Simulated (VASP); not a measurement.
# Si8NO16 (a cell with a defect) in VASP: further runs

Runs on Si8NO16 (a cell with a defect). Level: PBE. Tasks: single point.

Program: VASP 6.6.1. These are calculated values, not measurements. Logs are shortened: lines on timing, memory, paths and dates and some standing lists are left out, and cuts for length are marked.

## Step 1: The crystal as given

The cell holds a defect, 25 atoms: a = 5.910 Å, b = 5.910 Å, c = 5.330 Å, α = 90.00°, β = 90.00°, γ = 90.00°.

## Step 2: Single point, PBE, collinear spin, typed start

File INCAR:

```
  ALGO = Normal
  EDIFF = 1E-6
  ENCUT = 520
  GGA = PE
  ISIF = 2
  ISMEAR = 0
  ISPIN = 2
  LASPH = T
  LCHARG = F
  LORBIT = 11
  LREAL = Auto
  LWAVE = F
  MAGMOM = 0 0 0 0 0 0 0 0 0 0 0 0 0 0 0.15 0 0 0 0 0 0 0 0 0 0.28
  NBANDS = 88
  NELM = 150
  PREC = Accurate
  SIGMA = 0.02
```

File KPOINTS:

```
k-points
0
Gamma
  2 2 3
```

File POSCAR:

```
Si8NO16
1.0
   -4.1790000000     -4.1790000000      0.0000000000
    4.1790000000     -4.1790000000      0.0000000000
    0.0000000000      0.0000000000      5.3298000000
Si O N
8 16 1
Direct
    0.5033059344      0.4773564250      0.0145495141
    0.0083596554      0.4923965063      0.2487228414
    0.5208994975      0.5044067959      0.4862600848
    0.0118275903      0.4938565446      0.7487601786
    0.0173350084      0.0014670974     -0.0077034786
    0.5134364681     -0.0042443168      0.2361469474
    0.0140459440     -0.0018143096      0.4896001726
    0.5249592008      0.0339685331      0.7294804683
    0.1879485523      0.4590856664      0.0110227401
    0.0084041637      0.1894572864      0.2450022515
    0.8060484566      0.5023037808     -0.0067754888
    0.0199753530      0.8013921991      0.2391485609
    0.2101490787      0.4974292893      0.4980173740
    0.0075202201      0.1910945202      0.7396399490
    0.8227194305      0.4955629337      0.4927834065
    0.0119974874      0.8031286193      0.7437217156
    0.7090014358      0.0069047619     -0.0102315284
    0.5137681263      0.6936204834      0.2450859319
    0.3220753769      0.0317016033     -0.0107634433
    0.5162580761      0.3022566403      0.2541778303
    0.7148927973      0.0216491984      0.4760229277
    0.3963870543      0.6859326394      0.8518563548
    0.3179539363      0.0133841828      0.4870180870
    0.5188845418      0.3208302225      0.7407653195
    0.5445963149      0.7417628619      0.6842823370
```

Potentials or basis: VASP PAW PBE potentials, release 64 (Si, O, N).

On the command line:

```bash
$ cat potpaw_PBE.64/Si/POTCAR potpaw_PBE.64/O/POTCAR potpaw_PBE.64/N/POTCAR > POTCAR
$ mpirun -np 1 vasp_std > vasp.out
```

OUTCAR:

```text
EDIFF = 1E-6
   ENCUT = 520
   GGA = PE
   ISIF = 2
   ISMEAR = 0
   ISPIN = 2
   LASPH = T
   LORBIT = 11
   LREAL = Auto
   NELM = 150
   PREC = Accurate

 ion  position               nearest neighbor table
   1  0.503  0.477  0.015-  22 1.63  20 1.65  24 1.73  18 1.77  11 1.80   9 1.87  25 2.37   3 2.52
                             3 2.82   8 3.03   6 3.08
   2  0.008  0.492  0.249-   9 1.66  15 1.70  13 1.79  10 1.79  11 1.81  12 1.83   4 2.66   4 2.67
                             3 3.15
   3  0.521  0.504  0.486-  18 1.70  20 1.72  24 1.74  25 1.76  15 1.78  13 1.84  22 2.34   1 2.52
                             1 2.82   8 3.07   2 3.15
   4  0.012  0.494  0.749-   9 1.75  15 1.76  13 1.78  11 1.78  14 1.79  16 1.83   2 2.66   2 2.67
[... 7 lines left out ...]
   8  0.525  0.034  0.729-  24 1.70  25 1.75  21 1.76  17 1.77  23 1.78  19 1.83  22 2.29   6 2.64
                             6 2.71   1 3.03   3 3.07
   9  0.188  0.459  0.011-   2 1.66   4 1.75   1 1.87
  10  0.008  0.189  0.245-   7 1.73   5 1.75   2 1.79
  11  0.806  0.502  0.993-   4 1.78   1 1.80   2 1.81
  12  0.020  0.801  0.239-   5 1.77   7 1.77   2 1.83
  13  0.210  0.497  0.498-   4 1.78   2 1.79   3 1.84
  14  0.008  0.191  0.740-   5 1.75   7 1.75   4 1.79
  15  0.823  0.496  0.493-   2 1.70   4 1.76   3 1.78
  16  0.012  0.803  0.744-   5 1.77   7 1.78   4 1.83
  17  0.709  0.007  0.990-   6 1.75   8 1.77   5 1.82
  18  0.514  0.694  0.245-   3 1.70   1 1.77   6 1.79
  19  0.322  0.032  0.989-   6 1.75   5 1.81   8 1.83
  20  0.516  0.302  0.254-   1 1.65   3 1.72   6 1.81
  21  0.715  0.022  0.476-   6 1.75   8 1.76   7 1.77
  22  0.396  0.686  0.852-  25 1.29   1 1.63   8 2.29   3 2.34
  23  0.318  0.013  0.487-   6 1.77   8 1.78   7 1.80
  24  0.519  0.321  0.741-   8 1.70   1 1.73   3 1.74
  25  0.545  0.742  0.684-  22 1.29   8 1.75   3 1.76   1 2.37

  LATTYP: Found a simple tetragonal cell.
 ALAT       =     5.9099984772
 C/A-ratio  =     0.9018276435

  Lattice vectors:

 A1 = (  -4.1790000000,  -4.1790000000,   0.0000000000)
 A2 = (   4.1790000000,  -4.1790000000,   0.0000000000)
 A3 = (   0.0000000000,   0.0000000000,   5.3298000000)

Analysis of symmetry for initial positions (statically):
=====================================================================
 Subroutine PRICEL returns:
 Original cell was already a primitive cell.

 Routine SETGRP: Setting up the symmetry group for a
 simple tetragonal supercell.

 Subroutine GETGRP returns: Found  1 space group operations
 (whereof  1 operations were pure point group operations)
 out of a pool of 16 trial point group operations.

The static configuration has the point symmetry C_1 .

Analysis of symmetry for dynamics (positions and initial velocities):
=====================================================================
 Subroutine PRICEL returns:
 Original cell was already a primitive cell.

 Routine SETGRP: Setting up the symmetry group for a
 simple tetragonal supercell.

 Subroutine GETGRP returns: Found  1 space group operations
 (whereof  1 operations were pure point group operations)
 out of a pool of 16 trial point group operations.

The dynamic configuration has the point symmetry C_1 .

Analysis of structural, dynamic, and magnetic symmetry:
=====================================================================
 Subroutine PRICEL returns:
 Original cell was already a primitive cell.

 Routine SETGRP: Setting up the symmetry group for a
 simple tetragonal supercell.

 Subroutine GETGRP returns: Found  1 space group operations
 (whereof  1 operations were pure point group operations)
 out of a pool of 16 trial point group operations.

The overall configuration has the point symmetry C_1 .

 Subroutine INISYM returns: Found  1 space group operations
 (whereof  1 operations are pure point group operations),
 and found     1 'primitive' translations

----------------------------------------------------------------------------------------

                                     Primitive cell

  volume of cell :     186.1597

  direct lattice vectors                    reciprocal lattice vectors
    -4.179000000 -4.179000000  0.000000000    -0.119645848 -0.119645848  0.000000000
     4.179000000 -4.179000000  0.000000000     0.119645848 -0.119645848  0.000000000
     0.000000000  0.000000000  5.329800000     0.000000000  0.000000000  0.187624301
[... 102 lines left out ...]
   NGXF,Y,Z  is equivalent  to a cutoff of  27.00, 27.00, 24.95 a.u.
 SYSTEM =  unknown system
   PREC   = accura    normal or accurate (medium, high low for compatibility)
   ISTART =      0    job   : 0-new  1-cont  2-samecut
   ICHARG =      2    charge: 1-file 2-atom 10-const
   ISPIN  =      2    spin polarized calculation?
   LNONCOLLINEAR =      F non collinear calculations
   LSORBIT =      F    spin-orbit coupling
   LASPH  =      T    aspherical Exc in radial PAW
   ENCUT  =  520.0 eV  38.22 Ry    6.18 a.u.  10.99 10.99  9.91*2*pi/ulx,y,z
   NELM   =    150;   NELMIN=  2; NELMDL= -5     # of ELM steps
   EDIFF  = 0.1E-05   stopping-criterion for ELM
   LREAL  =      T    real-space projection
   EDIFFG = 0.1E-04   stopping-criterion for IOM
   NSW    =      0    number of steps for IOM
   IBRION =     -1    ionic relax: 0-MD 1-quasi-New 2-CG
   NFREE  =      0    steps in history (QN), initial steepest desc. (CG)
   ISIF   =      2    stress and relaxation
   ISYM   =      2    0-nonsym 1-usesym 2-fastsym
   POTIM  = 0.5000    time-step for ionic-motion
   TEBEG  =    0.0;   TEEND  =   0.0 temperature during run
   PSTRESS=    0.0 pullay stress
   NELECT =     133.0000    total number of electrons
   NUPDOWN=      -1.0000    fix difference up-down
   EMIN   =  10.00;   EMAX   =-10.00  energy-range for DOS
   EFERMI =   0.00;   METHOD = LEGACY
   ISMEAR =     0;   SIGMA  =   0.02  broadening in eV -4-tet -1-fermi 0-gaus
   EFERMI_NEDOS =   21; number of points for ismear=-14 and -15
   IALGO  =     38    algorithm
   IMIX   =      4    mixing-type and parameters
     AMIX     =   0.40;   BMIX     =  1.00
     AMIX_MAG =   1.60;   BMIX_MAG =  1.00
  volume/ion in A,a.u.               =       7.45        50.25
  Fermi-wavevector in a.u.,A,eV,Ry     =   1.463514  2.765640 29.141947  2.141873
  Thomas-Fermi vector in A             =   2.579600
   LORBIT       =     11    0 simple, 1 ext, 2 COOP (PROOUT), +10 PAW based schemes
   GGA     = PE    functional components
   LHFCALC =     F    Hartree Fock is set to
   AEXX    =    0.0000 exact exchange contribution
   IVDW    =     0    specifies the selected vdW correction
   LEPSILON=     F    determine dielectric tensor
   LRPA    =     F    only Hartree local field effects (RPA)
 spin polarized calculation
 Gauss-broadening in eV      SIGMA  =   0.02
  energy-cutoff  :      520.00
  volume of cell :      186.16
 maximum number of plane-waves:      5031
 NGX is ok and might be reduce to    48
   NGX = 21   NGY = 21   NGZ = 19

 number of electron     132.9999978 magnetization       1.0001196

 Free energy of the ion-electron system (eV)
  ---------------------------------------------------
  ext. energy  EPLUGINS =         0.00000000
  ---------------------------------------------------
  free energy    TOTEN  =      -184.16636913 eV

  energy without entropy =     -184.16636913  energy(sigma->0) =     -184.16636913

 E-fermi :   9.6145     XC(G=0): -12.4802

 val. band max:        9.4361975344   @ k =   0.5000   0.0000   0.3333
 cond. band min:      10.1564562169   @ k =   0.0000   0.5000   0.0000
 fundamental gap:      0.7202586825
 Fermi energy:         9.6144569318

 spin component 1

 k-point     1 :       0.0000    0.0000    0.0000
  band No.  band energies     occupation
      1     -15.4594      1.00000
      2     -13.5850      1.00000
      3     -12.3773      1.00000
      4     -12.1677      1.00000
      5     -11.6837      1.00000
      6     -11.3163      1.00000
[... 637 lines left out ...]
     77      18.4541      0.00000
     78      18.5806      0.00000
 Fermi energy:         9.6144569318

 spin component 2

 k-point     1 :       0.0000    0.0000    0.0000
  band No.  band energies     occupation
      1     -15.1723      1.00000
      2     -13.4981      1.00000
      3     -12.3616      1.00000
      4     -12.1510      1.00000
      5     -11.6683      1.00000
      6     -11.2936      1.00000
[... 637 lines left out ...]
     77      18.4910      0.00000
     78      18.6155      0.00000
 [bands above 78 left out]

------------------------ aborting loop because EDIFF is reached ----------------------------------------

  FORCE on cell =-STRESS in cart. coord.  units (eV):
  Direction    XX          YY          ZZ          XY          YZ          ZX
  --------------------------------------------------------------------------------------
  -------------------------------------------------------------------------------------
  Total       25.1848088     36.7445346     42.0351537     -8.6669637     11.1264927     -0.5500368
  in kB      216.7522378    316.2406420    361.7741836    -74.5919415     95.7597972     -4.7338739
  external PRESSURE =     298.2556878 kB  Pullay stress =       0.0000000 kB

 VOLUME and BASIS-vectors are now :
 -----------------------------------------------------------------------------
  energy-cutoff  :      520.00
  volume of cell :      186.16
      direct lattice vectors                 reciprocal lattice vectors
    -4.179000000 -4.179000000  0.000000000    -0.119645848 -0.119645848  0.000000000
     4.179000000 -4.179000000  0.000000000     0.119645848 -0.119645848  0.000000000
     0.000000000  0.000000000  5.329800000     0.000000000  0.000000000  0.187624301

 POSITION                                       TOTAL-FORCE (eV/Angst)
 -----------------------------------------------------------------------------------
     -0.10844     -4.09819      0.07755        -0.013445      0.024105     -0.005279
      2.02279     -2.09266      1.32564         0.001120     -0.003404      0.011676
     -0.06892     -4.28476      2.59167         0.001084     -0.016598      0.056140
      2.01440     -2.11325      3.99074        -0.010146     -0.010373      0.000482
     -0.06631     -0.07857      5.28874         0.000312     -0.007820      0.000111
      2.01561     -6.30691      1.25862        -0.002502      0.002899     -0.000370
[... 17 lines left out ...]
     -0.82767     -3.50917      3.94813         0.002560      0.000302     -0.003014
      0.82396     -5.37569      3.64709        -0.074826     -0.233055     -0.278648
 -----------------------------------------------------------------------------------
    total drift:                               -0.003010     -0.005640     -0.016821

  FREE ENERGIE OF THE ION-ELECTRON SYSTEM (eV)
  ---------------------------------------------------
  free  energy   TOTEN  =      -184.1663691298 eV

  energy  without entropy=     -184.1663691298  energy(sigma->0) =     -184.16636913

 total charge

# of ion       s       p       d       tot
------------------------------------------
    1        0.621   0.961   0.000   1.582
    2        0.598   0.910   0.000   1.508
    3        0.611   0.942   0.000   1.553
    4        0.587   0.864   0.000   1.451
    5        0.589   0.875   0.000   1.464
    6        0.591   0.884   0.000   1.475
[... 17 lines left out ...]
   24        1.554   3.757   0.000   5.310
   25        1.294   2.642   0.000   3.936
--------------------------------------------------
tot         31.016  69.145   0.000 100.161

 magnetization (x)

# of ion       s       p       d       tot
------------------------------------------
    1        0.006   0.006   0.000   0.012
    2        0.000   0.000   0.000   0.000
    3        0.001   0.001   0.000   0.002
    4        0.000  -0.000   0.000   0.000
    5       -0.000  -0.000   0.000  -0.000
    6       -0.000  -0.000   0.000  -0.000
[... 17 lines left out ...]
   24       -0.000  -0.000   0.000  -0.001
   25        0.014   0.422   0.000   0.436
--------------------------------------------------
tot          0.030   0.748   0.000   0.778
```

Wall time 6.6 min (1 thread of Intel Xeon Platinum 8259CL at 2.50GHz (Skylake/Cascade Lake), shared host); peak memory 0.45 GiB.

Results:

```yaml
Free_energy: -184.1664 eV
Pressure: 29.8 GPa
Largest_force: 0.371 eV/Å
Band_gap_on_the_k_mesh: 0.72 eV, indirect (least direct gap 1.22 eV)
Net_moment: 1.00 μB per cell
Site_moments: Si +0.01, +0.00, -0.00, -0.01; O +0.01, +0.00, +0.02, +0.04, -0.00, +0.20; N +0.44 μB
Valence_electrons_inside_the_program's_atomic_spheres: Si 1.58, 1.51, 1.55, 1.45, 1.46, 1.48; O 5.29, 5.28, 5.22, 5.26, 5.24, 5.27, 5.23, 5.32, 5.31; N 3.94
```

Forces in eV/Å, atoms in the order of the input:
```
Si  -0.013  0.024 -0.005
Si   0.001 -0.003  0.012
Si   0.001 -0.017  0.056
Si  -0.010 -0.010  0.000
Si   0.000 -0.008  0.000
Si  -0.003  0.003  0.000
Si  -0.009 -0.003  0.008
Si  -0.004  0.015  0.008
O   -0.023 -0.036 -0.027
O    0.016 -0.011 -0.003
O    0.017  0.016 -0.006
O   -0.004  0.014  0.004
O   -0.009 -0.011  0.013
O    0.008 -0.009 -0.006
O    0.014  0.020  0.005
O   -0.012  0.011 -0.007
O   -0.008 -0.014  0.000
O    0.025 -0.027 -0.013
O   -0.001  0.013 -0.012
O   -0.037  0.039  0.021
O   -0.018  0.008  0.002
O    0.134  0.201  0.226
O    0.008  0.018  0.007
O    0.003  0.000 -0.003
N   -0.075 -0.233 -0.279
```

Levels at points of the mesh, in eV from the valence-band top:
Spin up:
```tsv
k point	band 65	band 66	band 67	band 68	band 69	band 70
(0.00, 0.00, 0.00)	-1.05	-1.03	-0.57	4.93	6.07	6.11
(0.50, 0.00, 0.00)	-1.35	-0.70	-0.50	5.90	5.97	6.83
(0.00, 0.50, 0.00)	-1.55	-0.69	-0.63	6.05	6.25	6.78
(0.50, 0.50, 0.00)	-1.63	-0.90	-0.41	6.77	6.83	7.02
```
Spin down:
| k point | band 62 | band 63 | band 64 | band 65 | band 66 | band 67 | band 68 | band 69 | band 70 | band 71 |
| --- | --- | --- | --- | --- | --- | --- | --- | --- | --- | --- |
| (0.00, 0.00, 0.00) | -2.22 | -1.77 | -1.57 | -0.94 | -0.83 | 0.75 | 4.95 | 6.11 | 6.13 | 6.59 |
| (0.50, 0.00, 0.00) | -2.28 | -2.15 | -1.86 | -1.28 | -0.55 | 0.88 | 5.92 | 5.99 | 6.84 | 7.00 |
| (0.00, 0.50, 0.00) | -2.36 | -1.98 | -1.84 | -1.50 | -0.50 | 0.72 | 6.05 | 6.28 | 6.80 | 7.04 |
| (0.50, 0.50, 0.00) | -2.08 | -2.03 | -1.62 | -1.55 | -0.69 | 0.93 | 6.79 | 6.86 | 7.03 | 7.25 |

Caveat: the k mesh is coarse (spacing up to 0.53 Å⁻¹), so the values aren't converged; the pressure on the cell as given is tens of GPa.

## Step 3: Single point, PBE, collinear spin, typed start

File INCAR:

```
PREC = Accurate
ENCUT = 520
EDIFF = 1E-7
ISMEAR = 0
SIGMA = 0.02
LREAL = Auto
LASPH = T
NELM = 150
ALGO = Normal
ISIF = 2
LWAVE = F
LCHARG = F
ISPIN = 2
MAGMOM = 0 0 0 0 0 0 0 0 0 0 0 0 0 0 0.15 0 0 0 0 0 0 0 0 0 0.28
LORBIT = 11
GGA = PE
NBANDS = 88
```

File KPOINTS:

```
regular mesh
0
Gamma
  2 2 3
```

File POSCAR:

```
Si8NO16
1.0
   -4.1790000000     -4.1790000000      0.0000000000
    4.1790000000     -4.1790000000      0.0000000000
    0.0000000000      0.0000000000      5.3298000000
Si O N
8 16 1
Direct
    0.4986882029      0.4953974635      0.0029592105
    0.0097178751      0.4934553721      0.2426466284
    0.5118838239      0.4875964346      0.4774717625
    0.0079376645      0.4950075377      0.7421679988
    0.0112845178     -0.0005826753     -0.0038530526
    0.5078199330     -0.0013272314      0.2442967841
    0.0072324719      0.0012848768      0.4945515779
    0.5106825796      0.0197967217      0.7468777440
    0.1935824360      0.4863536731     -0.0000784270
    0.0118463747      0.1901083991      0.2429727194
    0.8070967935      0.5002585547     -0.0093076663
    0.0058393156      0.8023853793      0.2465865511
    0.2102234984      0.5003177794      0.4948144396
    0.0105850682      0.1916704953      0.7462058614
    0.8283584590      0.4695427136      0.4827466321
    0.0135287150      0.8041527877      0.7443500694
    0.7024893515      0.0045056234     -0.0069942587
    0.5049343144      0.6950128021      0.2394830951
    0.3104700885      0.0282434793      0.0040883335
    0.5061667863      0.3042261307      0.2391170400
    0.7060923666      0.0366087581      0.4838691883
    0.4312660924      0.7201014597      0.8171899508
    0.3172838000      0.0035451065      0.4976862171
    0.5049956927      0.3171816224      0.7450604150
    0.6111999282      0.7080778894      0.6544290593
```

Potentials or basis: VASP PAW PBE potentials, release 64 (Si, O, N).

On the command line:

```bash
$ cat potpaw_PBE.64/Si/POTCAR potpaw_PBE.64/O/POTCAR potpaw_PBE.64/N/POTCAR > POTCAR
$ mpirun -np 1 vasp_std > vasp.out
```

It took 5.7 min on 1 thread of Intel Xeon Platinum 8559C (Emerald Rapids), shared host; peak memory 0.44 GiB.

The run converged. Its results:

* Free energy: -183.4333 eV
* Pressure: 27.8 GPa
* Largest force: 0.687 eV/Å
* Band gap on the k mesh: 0.73 eV, indirect (least direct gap 0.98 eV)
* Net moment: 1.00 μB per cell
* Site moments: Si +0.01, +0.00, -0.01, -0.00; O +0.00, +0.01, +0.02, -0.00, +0.04, +0.11; N +0.50 μB
* Valence electrons inside the program's atomic spheres: Si 1.53, 1.51, 1.59, 1.45, 1.48, 1.47; O 5.29, 5.28, 5.21, 5.22, 5.23, 5.26, 5.24, 5.32; N 3.83

Forces in eV/Å, atoms in the order of the input:
```
Si  -0.109  0.144  0.054
Si  -0.019  0.004  0.016
Si  -0.274 -0.182  0.044
Si  -0.047 -0.014 -0.045
Si  -0.029 -0.024 -0.044
Si  -0.057  0.019 -0.044
Si  -0.017 -0.013 -0.050
Si  -0.081 -0.103 -0.079
O   -0.032  0.037  0.011
O   -0.003 -0.043 -0.019
O    0.014  0.027 -0.048
O   -0.044 -0.026 -0.048
O   -0.084 -0.048 -0.020
O    0.008 -0.008 -0.054
O    0.253 -0.046 -0.004
O    0.047  0.101 -0.061
O   -0.050 -0.011 -0.039
O   -0.139 -0.079  0.027
O   -0.010 -0.012 -0.045
O   -0.087  0.092 -0.017
O    0.027 -0.168 -0.133
O    0.233  0.334  0.386
O   -0.088  0.028  0.006
O   -0.060 -0.016 -0.020
N    0.648  0.003  0.229
```

Stress tensor (GPa, compression positive):
```
25.09 -4.80  5.81
-4.80 23.96  4.54
 5.81  4.54 34.39
```

Levels at points of the mesh, in eV from the valence-band top:
Spin up:
| k point | band 65 | band 66 | band 67 | band 68 | band 69 | band 70 |
| --- | --- | --- | --- | --- | --- | --- |
| (0.00, 0.00, 0.00) | -1.17 | -0.91 | -0.47 | 4.77 | 5.81 | 6.12 |
| (0.50, 0.00, 0.00) | -1.30 | -0.69 | -0.41 | 5.51 | 5.94 | 6.47 |
| (0.00, 0.50, 0.00) | -1.67 | -1.16 | -0.20 | 5.97 | 6.06 | 6.68 |
| (0.50, 0.50, 0.00) | -1.66 | -0.67 | -0.49 | 6.39 | 6.74 | 6.91 |
Spin down:
| k point | band 64 | band 65 | band 66 | band 67 | band 68 | band 69 |
| --- | --- | --- | --- | --- | --- | --- |
| (0.00, 0.00, 0.00) | -1.65 | -1.00 | -0.45 | 0.73 | 4.80 | 5.84 |
| (0.50, 0.00, 0.00) | -1.88 | -1.22 | -0.24 | 0.86 | 5.54 | 5.95 |
| (0.00, 0.50, 0.00) | -1.80 | -1.57 | -0.33 | 0.78 | 5.98 | 6.11 |
| (0.50, 0.50, 0.00) | -1.72 | -1.58 | -0.25 | 0.85 | 6.47 | 6.76 |

Caveat: the k mesh is coarse (spacing up to 0.53 Å⁻¹), so the values aren't converged; so large a pressure means that the cell lies far from this level's equilibrium, or that cutoff or potentials fall short.
